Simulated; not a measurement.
The system is BRh.

```xyz
4
Lattice="3.3771 0.0000 0.0000 -1.6885 2.9246 0.0000 0.0000 0.0000 4.0957" Properties=species:S:1:pos:R:3 pbc="T T T"
Rh    0.0000    1.9498    1.0239
Rh    1.6885    0.9749    3.0718
B     0.0000    0.0000    2.0478
B     0.0000    0.0000    0.0000
```

The cell comes from a database or a generator and needn't be the stable form of this composition.

Program: an electronic-structure code. Alike in all runs: task single point; potentials or basis built-in PAW; no spin polarisation; cell as given; k mesh 5 × 5 × 4; cutoff (eV) 500; smearing fermi-dirac 0.05 eV; the mesh is coarse, so values aren't converged.

Q: Order these runs on this cell by their pressure, lowest first.
A. level r2SCAN0 form with a typed share of exact exchange; share of exact exchange 0.1
B. level r2SCAN0 form with a typed share of exact exchange; share of exact exchange 0.5
C. level r2SCAN0 form with a typed share of exact exchange; share of exact exchange 0
D. level r2SCAN0; share of exact exchange 0.25
E. level r2SCAN0 form with a typed share of exact exchange; share of exact exchange 0.35

A: B (-14.9 GPa), E (-10.8 GPa), D (-7.9 GPa), A (-3.5 GPa), C (-0.4 GPa).

Caveats: all runs use coarse meshes; the PAW data sets come from PBE, with cores solved anew for the run's functional, which leaves a small shift of forces and pressure; the thresholds are loose for stress (some runs).

Run times: 5 timed runs behind this (inputs of 4 atoms) needed 1.4 to 21 s of wall time each (median 19 s), on 2 threads of Intel Xeon Platinum 8375C (Ice Lake). For example: r2SCAN0 single point, 20 s. Launch command: `dft run input.yaml --threads 2 --pin off --max-ram 5632MiB --backend cpu --events-out ev --progress --plain --runs-dir out`. The hosts were shared with other jobs. The program was a development build.
